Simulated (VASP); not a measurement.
Crystal: SnP.

```
Sn P
1.0
    -1.97024    1.97024    3.11391
     1.97024   -1.97024    3.11391
     1.97024    1.97024   -3.11391
Sn P
1 1
Cartesian
  0.0000 0.0000 0.0038
  0.0000 0.0000 3.5585
```

The cell comes from a database or a generator and needn't be the stable form of this composition.

The cell isn't the ideal one: volume scaled by 1.08.

```yaml
Program: VASP 6.6.1
Task: relaxation of cell and atoms
Functional: LDA
Potentials_or_basis: VASP PAW LDA potentials, release 64 (Sn_d, P)
Cutoff: 600 eV
k_mesh: 10 × 10 × 10
Occupations: tetrahedron
Spin: collinear spin, ferromagnetic start
Starting_moments: "[0.5, 0.0] μB"
```

At the start: pressure -7.4 GPa; volume 24.18 Å³/atom.

Task: Where does the relaxation end?

Result: Over 10 steps the energy falls by 71.6 meV/atom and the volume is 21.25 Å³/atom (-12.1 %); space group I4mm (No. 107, to 0.05 Å); moment 0.00 μB per cell.

The path:
```csv
step,energy change (eV),largest force (eV/Å),pressure (GPa),volume (Å³)
1,0.0000,0.1498,-7.38,48.35
2,-0.0491,0.0887,-6.19,47.21
3,-0.1327,0.1942,1.25,42.45
4,-0.1362,0.1259,-0.24,43.17
5,-0.1368,0.1122,-0.19,43.12
6,-0.1408,0.0204,0.02,42.74
7,-0.1417,0.0410,0.02,42.65
8,-0.1428,0.0447,0.00,42.53
9,-0.1432,0.0249,0.00,42.50
10,-0.1432,0.0061,0.00,42.51
```

Final structure:
```cif
data_structure
_symmetry_space_group_name_H-M 'P 1'
_symmetry_Int_Tables_number 1
_cell_length_a 3.9885
_cell_length_b 3.9885
_cell_length_c 3.9885
_cell_angle_alpha 123.169
_cell_angle_beta 123.169
_cell_angle_gamma 84.594
_cell_volume 42.51
loop_
_atom_site_label
_atom_site_type_symbol
_atom_site_fract_x
_atom_site_fract_y
_atom_site_fract_z
_atom_site_occupancy
Sn1 Sn 0.00570 0.00570 0.00000 1
P1 P 0.56630 0.56630 0.00000 1
```

Caveat: tetrahedron occupations give inexact forces and stress in metals.

Run time: the LDA cell relaxation behind this (2 atoms in its input) took 18 min on one MPI rank of Intel Xeon Platinum 8488C (Sapphire Rapids). The host was shared, so the time is rough.
